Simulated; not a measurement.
# K2Se (Fm-3m): equation of state

How stiff is K2Se in PBEsol, and what volume does it want? The cell is scaled to several volumes.

All numbers are computed with an electronic-structure code; they aren't measurements. Logs are shortened: lines on timing, memory, paths and dates and some standing lists are left out, and cuts for length are marked.

### 1 The crystal as given

The structure is cubic, space group Fm-3m (No. 225). The conventional cell has a = 7.676 Å, b = 7.676 Å, c = 7.676 Å, α = 90.00°, β = 90.00°, γ = 90.00°. Around Se (site symmetry m-3m) lie 8 K at 3.32 Å. K (site symmetry -43m) has 4 Se at 3.32 Å as nearest neighbours.

### 2 Single point, PBEsol, 35.43 Å³/atom (volume scaled by 0.94)

Contents of input.yaml:

```yaml
crystal:
  lattice:
    - [0.0, 3.7596514853, 3.7596514853]
    - [3.7596514853, 0.0, 3.7596514853]
    - [3.7596514853, 3.7596514853, 0.0]
  atoms:
    - { symbol: Se, position: [0.0, 0.0, 0.0] }
    - { symbol: K, position: [0.75, 0.75, 0.75] }
    - { symbol: K, position: [0.25, 0.25, 0.25] }
hamiltonian:
  xc: pbesol
  pseudopotentials: { kind: paw }
kpoints:
  mp_grid: { grid: [6, 6, 6] }
scf:
  occupations: { method: fermi_dirac, width: 0.05 }
output:
  forces: true
  stress: true
  eigenvalues: true
```

Potentials or basis: built-in PAW.

The run is started by

```bash
dft run input.yaml --threads 2 --pin off --max-ram 5632MiB --backend cpu --events-out ev --progress --plain --runs-dir out
```

Standard output:

```text
Warning: RAYON_NUM_THREADS=2 ignored (pool sized by the plan → 2); use --threads N
Engine: dft, aarch64-unknown-linux-gnu
Pseudopotentials: kind: paw
Pseudopotential: Se, paw, valence charge 16, recommended cutoff 420 eV (normal), Se.paw
Pseudopotential: K, paw, valence charge 9, recommended cutoff 420 eV (normal), K.paw
Functional definition: PBEsol
  exchange = pbesol_x
  correlation = pbesol_c
Crystal: 3 atoms, lattice volume = 106.285 Å³
Basis set: ecut = 420 eV, 2085 PW (Γ), exchange–correlation on 72×72×72 points (8 copies of the dense FFT grid, shifted against one another)
Bands: 21, of which v1, the nominal top of the filled ones, is band 17 counted from 1 (16 counted from 0)
Symmetry: 48 space group operations
Space group: Fm-3m (ITA 225), of the structure as read, at distance tolerance 4.7e-5 Å
k-points: 16 of 216
Non-local potential: Se, projectors of the file, l = 0: 2, l = 1: 2, l = 2: 3, l = 3: 1
Non-local potential: K, projectors of the file, l = 0: 3, l = 1: 2, l = 2: 2
PAW form: soft (Blöchl's): semilocal exchange-correlation on the pseudo side does not see the compensation charge
PAW frozen core: Se, regenerated for the run's functional, and the local potential with it (the file was generated under x = pbe(κ = 0.804, μ = 0.2195149727645171), c = pbe(β = 0.06672455060314922))
PAW frozen core: K, regenerated for the run's functional, and the local potential with it (the file was generated under x = pbe(κ = 0.804, μ = 0.2195149727645171), c = pbe(β = 0.06672455060314922))
PAW one-centre angular grid: Se, 590 points (default); XC on 64 Gauss nodes
PAW one-centre angular grid: K, 110 points (default); XC on 64 Gauss nodes
Initial density: superposition of atomic densities (neutral atoms: chi_scale 0, normalization atom), corrected by the library's trained network
Initial wavefunctions: pseudopotential atomic-orbital guess
Functional: x = pbesol(κ = 0.804, μ = 0.12345679012345678), c = pbesol(β = 0.046)
SCF iter   1: F=—  HF=-8459.525954 eV  |F-HF|=—  |Δ(HF+E_count)|=         —  Δρ=2.17e-3  dr2=4.42e-3  ethr=1.77e-3  ⟨swp⟩=5.8  Hψ=1576  notcnv=0
preconditioner: auto → none  [insulator: Δε(μ)=2.186 eV  Ē_g=13.837 eV  σ=0.050 eV  W_gap=1.00  n_scr=14 (ndim 8)  ℏωp=16.1 eV  f_vac=0.184  D(μ)=0.00/eV (n_scr^D=0)  ε∞_Penn≈2.4]
SCF iter   2: F=—  HF=-8459.523213 eV  |F-HF|=—  |Δ(HF+E_count)|=   2.74e-3  Δρ=7.49e-4  dr2=2.52e-4  ethr=1.30e-5  ⟨swp⟩=2.0  Hψ=696  notcnv=0
SCF iter   3: F=—  HF=-8459.523266 eV  |F-HF|=—  |Δ(HF+E_count)|=   5.37e-5  Δρ=2.84e-4  dr2=3.36e-5  ethr=7.41e-7  ⟨swp⟩=2.0  Hψ=383  notcnv=0
SCF iter   4: F=—  HF=-8459.523292 eV  |F-HF|=—  |Δ(HF+E_count)|=   2.57e-5  Δρ=5.79e-5  dr2=9.67e-6  ethr=9.89e-8  ⟨swp⟩=2.0  Hψ=608  notcnv=0
SCF iter   5: F=—  HF=-8459.523289 eV  |F-HF|=—  |Δ(HF+E_count)|=   3.03e-6  Δρ=1.43e-5  dr2=1.16e-7  ethr=2.84e-8  ⟨swp⟩=2.0  Hψ=608  notcnv=0
SCF iter   6: F=-8459.523289 eV  HF=-8459.523289 eV  |F-HF|=8.84e-9  |Δ(HF+E_count)|=   2.85e-7  Δρ=2.44e-6  dr2=1.05e-8  ethr=2.94e-10  ⟨swp⟩=6.0  Hψ=1605  notcnv=0
SCF 1 converged in 6 iterations: F = -8459.523289 eV  dr2 = 1.05e-8
SCF converged after 6 iterations
Free energy (F): -8459.523289 eV
Harris-Foulkes:  -8459.523289 eV  (|F-HF|=8.84e-9)
Internal energy: -8459.523289 eV  (E = F + TS)
E sigma→0 (E₀):  -8459.523289 eV
Fermi energy:    4.337063 eV
--- Per-component energies (eV) ---
  E_band       = -631.342089
  E_kinetic    = 628.266296
  E_local      = -4202.025194  (includes V_loc(G=0)·N_el)
  E_nonlocal   = -565.794792
  E_hartree    = 1887.931024
  E_xc         = -371.446256
  E_vxc        = -427.006081  (∫ρ·V_xc dr)
  E_paw        = -3391.307455  (= ΣΔE_a)
  E_vpaw       = 159.353317  (= ΣTr[D̂ρ^β])
  E_aug_tail   = -0.000589  (compensation charges beyond the density's cutoff)
  E_ewald      = -2446.370544
  E_core_change = 1.224221  (= ΣΔE_core)
  E_smearing   = -0.000000  (= −TS)
  E_closure    = 0.000000  (closes the sum)
  Σ components = -8459.523289   (vs F -8459.523289, Δ=0.00e0)
--- Forces (eV/Å), atoms counted from 1 ---
  atom   1  Se    -0.00000000    -0.00000000    -0.00000000
  atom   2  K      0.00000000    -0.00000000    -0.00000000
  atom   3  K     -0.00000000     0.00000000     0.00000000
  max |Σ_I F_I| component: 9.25e-18 eV/Å
--- Stress (GPa, compression-positive) ---
        0.686619      -0.000000       0.000000
       -0.000000       0.686619      -0.000000
        0.000000      -0.000000       0.686619
  P = ⅓ Tr σ = 0.6866 GPa (6.866 kbar)
--- Band table (eV; the first three rows and the last of 16) ---
  k-point 0: bands = ["-41.7393", "-41.7393", "-41.7393", "-41.7374", "-41.7374", "-25.9145", "-25.8422", "-9.5805", "-9.5805", "-9.5805", "-9.3628", "-9.3628", "-9.3628", "-6.9576", "2.9360", "2.9360", "2.9360", "5.3139", "8.4155", "8.4155", "10.6367"]
  k-point 1: bands = ["-41.7393", "-41.7393", "-41.7393", "-41.7374", "-41.7374", "-25.9095", "-25.8468", "-9.5766", "-9.5679", "-9.5679", "-9.4096", "-9.3793", "-9.3793", "-6.8974", "2.7193", "2.9691", "2.9691", "5.9071", "8.4444", "8.4444", "9.9730"]
  k-point 2: bands = ["-41.7393", "-41.7393", "-41.7393", "-41.7374", "-41.7374", "-25.8958", "-25.8596", "-9.5841", "-9.5322", "-9.5322", "-9.4806", "-9.4228", "-9.4228", "-6.7861", "2.4786", "3.0357", "3.0357", "6.9629", "8.5789", "8.5789", "8.8638"]
  k-point 15: bands = ["-41.7393", "-41.7393", "-41.7393", "-41.7374", "-41.7374", "-25.8830", "-25.8710", "-9.7880", "-9.6575", "-9.5643", "-9.4081", "-9.3205", "-9.3059", "-6.6831", "2.4823", "2.9018", "3.1126", "6.5931", "8.4281", "9.1620", "9.7568"]
```

It took 1.4 s on 2 threads of Arm Neoverse V1, shared host; peak memory 0.35 GiB.

What came out:

| Item | Value |
| --- | --- |
| Free energy | -8459.5233 eV |
| Pressure | 0.7 GPa |
| Band gap on the k mesh | 2.19 eV, indirect (least direct gap 2.38 eV) |

Caveat: the PAW data sets come from PBE, with cores solved anew for the run's functional, which leaves a small shift of forces and pressure.

### 3 Single point, PBEsol, 36.18 Å³/atom (volume scaled by 0.96)

Changes to input.yaml since step 2:

```diff
@@ -2,5 +2,5 @@
   lattice:
-    - [0.0, 3.7596514853, 3.7596514853]
-    - [3.7596514853, 0.0, 3.7596514853]
-    - [3.7596514853, 3.7596514853, 0.0]
+    - [0.0, 3.7861287765, 3.7861287765]
+    - [3.7861287765, 0.0, 3.7861287765]
+    - [3.7861287765, 3.7861287765, 0.0]
   atoms:
```

Potentials or basis: built-in PAW.

The run is started by

```bash
dft run input.yaml --threads 2 --pin off --max-ram 5632MiB --backend cpu --events-out ev --progress --plain --runs-dir out
```

It took 1.4 s on 2 threads of Arm Neoverse V1, shared host; peak memory 0.35 GiB.

Results (log left out):

```yaml
Free_energy: -8459.5300 eV
Pressure: 0.3 GPa
Band_gap_on_the_k_mesh: 2.14 eV, indirect (least direct gap 2.31 eV)
```

Caveat: the PAW data sets come from PBE, with cores solved anew for the run's functional, which leaves a small shift of forces and pressure.

### 4 Single point, PBEsol, 36.94 Å³/atom (volume scaled by 0.98)

Changes to input.yaml since step 3:

```diff
@@ -2,5 +2,5 @@
   lattice:
-    - [0.0, 3.7861287765, 3.7861287765]
-    - [3.7861287765, 0.0, 3.7861287765]
-    - [3.7861287765, 3.7861287765, 0.0]
+    - [0.0, 3.8122408346, 3.8122408346]
+    - [3.8122408346, 0.0, 3.8122408346]
+    - [3.8122408346, 3.8122408346, 0.0]
   atoms:
```

The run is started by

```bash
dft run input.yaml --threads 2 --pin off --max-ram 5632MiB --backend cpu --events-out ev --progress --plain --runs-dir out
```

Wall time 1.5 s (2 threads of Arm Neoverse V1, shared host); peak memory 0.36 GiB.

Results (log left out):

| Item | Value |
| --- | --- |
| Free energy | -8459.5313 eV |
| Pressure | -0.1 GPa |
| Band gap on the k mesh | 2.10 eV, indirect (least direct gap 2.25 eV) |

Caveat: the PAW data sets come from PBE, with cores solved anew for the run's functional, which leaves a small shift of forces and pressure.

### 5 Single point, PBEsol, 37.69 Å³/atom

Changes to input.yaml since step 4:

```diff
@@ -2,5 +2,5 @@
   lattice:
-    - [0.0, 3.8122408346, 3.8122408346]
-    - [3.8122408346, 0.0, 3.8122408346]
-    - [3.8122408346, 3.8122408346, 0.0]
+    - [0.0, 3.838, 3.838]
+    - [3.838, 0.0, 3.838]
+    - [3.838, 3.838, 0.0]
   atoms:
```

The run is started by

```bash
dft run input.yaml --threads 2 --pin off --max-ram 5632MiB --backend cpu --events-out ev --progress --plain --runs-dir out
```

It took 1.5 s on 2 threads of Arm Neoverse V1, shared host; peak memory 0.36 GiB.

Results (log left out):

| Property | Result |
| --- | --- |
| Free energy | -8459.5277 eV |
| Pressure | -0.4 GPa |
| Band gap on the k mesh | 2.06 eV, indirect (least direct gap 2.19 eV) |

Caveat: the PAW data sets come from PBE, with cores solved anew for the run's functional, which leaves a small shift of forces and pressure.

### 6 Single point, PBEsol, 38.44 Å³/atom (volume scaled by 1.02)

Changes to input.yaml since step 5:

```diff
@@ -2,5 +2,5 @@
   lattice:
-    - [0.0, 3.838, 3.838]
-    - [3.838, 0.0, 3.838]
-    - [3.838, 3.838, 0.0]
+    - [0.0, 3.8634179593, 3.8634179593]
+    - [3.8634179593, 0.0, 3.8634179593]
+    - [3.8634179593, 3.8634179593, 0.0]
   atoms:
```

Potentials or basis: built-in PAW.

The run is started by

```bash
dft run input.yaml --threads 2 --pin off --max-ram 5632MiB --backend cpu --events-out ev --progress --plain --runs-dir out
```

It took 1.5 s on 2 threads of Arm Neoverse V1, shared host; peak memory 0.36 GiB.

It converged, with:

```
Free energy            : -8459.5196 eV
Pressure               : -0.7 GPa
Band gap on the k mesh : 2.02 eV, indirect (least direct gap 2.14 eV)
```

Caveat: the PAW data sets come from PBE, with cores solved anew for the run's functional, which leaves a small shift of forces and pressure.

### 7 Single point, PBEsol, 39.20 Å³/atom (volume scaled by 1.04)

Changes to input.yaml since step 6:

```diff
@@ -2,5 +2,5 @@
   lattice:
-    - [0.0, 3.8634179593, 3.8634179593]
-    - [3.8634179593, 0.0, 3.8634179593]
-    - [3.8634179593, 3.8634179593, 0.0]
+    - [0.0, 3.8885057919, 3.8885057919]
+    - [3.8885057919, 0.0, 3.8885057919]
+    - [3.8885057919, 3.8885057919, 0.0]
   atoms:
@@ -20 +20,5 @@
   eigenvalues: true
+  write_density: true
+  write_potential: true
+  elf: true
+  volumetric_format: npy
```

The run is started by

```bash
dft run input.yaml --threads 2 --pin off --max-ram 5632MiB --backend cpu --events-out ev --progress --plain --runs-dir out
```

Wall time 2 s (2 threads of Arm Neoverse V1, shared host); peak memory 0.37 GiB.

It converged, with:

```yaml
Free_energy: -8459.5077 eV
Pressure: -1.0 GPa
Band_gap_on_the_k_mesh: 1.98 eV, indirect (least direct gap 2.09 eV)
```

Caveat: the PAW data sets come from PBE, with cores solved anew for the run's functional, which leaves a small shift of forces and pressure.

### 8 Single point, PBEsol, 39.95 Å³/atom (volume scaled by 1.06)

Changes to input.yaml since step 7:

```diff
@@ -2,5 +2,5 @@
   lattice:
-    - [0.0, 3.8885057919, 3.8885057919]
-    - [3.8885057919, 0.0, 3.8885057919]
-    - [3.8885057919, 3.8885057919, 0.0]
+    - [0.0, 3.9132740125, 3.9132740125]
+    - [3.9132740125, 0.0, 3.9132740125]
+    - [3.9132740125, 3.9132740125, 0.0]
   atoms:
@@ -20,5 +20 @@
   eigenvalues: true
-  write_density: true
-  write_potential: true
-  elf: true
-  volumetric_format: npy
```

The run is started by

```bash
dft run input.yaml --threads 2 --pin off --max-ram 5632MiB --backend cpu --events-out ev --progress --plain --runs-dir out
```

Wall time 1.5 s (2 threads of Arm Neoverse V1, shared host); peak memory 0.37 GiB.

Results (log left out):

| Property | Result |
| --- | --- |
| Free energy | -8459.4922 eV |
| Pressure | -1.2 GPa |
| Band gap on the k mesh | 1.94 eV, indirect (least direct gap 2.03 eV) |

Caveat: the PAW data sets come from PBE, with cores solved anew for the run's functional, which leaves a small shift of forces and pressure.

### 9 Equation of state, PBEsol

Potentials or basis: built-in PAW.

This step only gathers the single runs of the series.

What came out:

* Equilibrium volume: 36.74 Å³/atom
* Bulk modulus: 17.4 GPa
* Pressure derivative of the bulk modulus: 4.4

Energy against volume, from the lowest point:
| volume (Å³/atom) | energy (meV/atom) |
| --- | --- |
| 35.428 | 2.67 |
| 36.182 | 0.42 |
| 36.936 | 0.00 |
| 37.690 | 1.21 |
| 38.444 | 3.89 |
| 39.197 | 7.87 |
| 39.951 | 13.02 |
